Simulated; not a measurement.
A run of the program is set up as follows.

Contents of input.yaml:

```yaml
crystal:
  lattice:
    - [3.93597051, 0.0, 0.0]
    - [0.0, 3.93597051, 0.0]
    - [0.0, 0.0, 3.93597051]
  atoms:
    - { symbol: Rb, position: [0.0, 0.0, 0.0] }
    - { symbol: Cl, position: [0.5, 0.5, 0.5] }
hamiltonian:
  xc: revpbe
  pseudopotentials: { kind: paw, source: jth }
  dispersion: d4
kpoints:
  mp_grid: { grid: [7, 7, 7] }
scf:
  occupations: { method: fixed }
output:
  forces: true
  stress: true
relax:
  f_tol: 0.01
  max_steps: 40
  cell: { stress_tol: 0.05 }
```

Potentials or basis: JTH PAW.

Command:

```sh
$ dft run input.yaml --threads 1 --pin off --max-ram 2560MiB --backend cpu --events-out ev --progress --plain --runs-dir out
```

Question: Predict the relaxed volume.

Answer: 33.13 Å³/atom.

Question: Predict the relaxed cell.

Answer: a = 4.047 Å, b = 4.047 Å, c = 4.047 Å, α = 90.00°, β = 90.00°, γ = 90.00°.

Question: Predict the space group after relaxing (to 0.05 Å).

Answer: Pm-3m (No. 221).

Final structure:
```
Rb Cl
1.0
     4.04658    0.00000    0.00000
     0.00000    4.04658    0.00000
     0.00000    0.00000    4.04658
Rb Cl
1 1
Cartesian
  0.0000 0.0000 0.0000
  2.0233 2.0233 2.0233
```

Run time: the revPBE+D4 cell relaxation behind this (2 atoms in its input) took 8 s (wall time) on one thread of Intel Xeon at 2.6 GHz (Ice Lake), with a peak memory of 0.44 GiB. The host was shared, and the program was a development build.
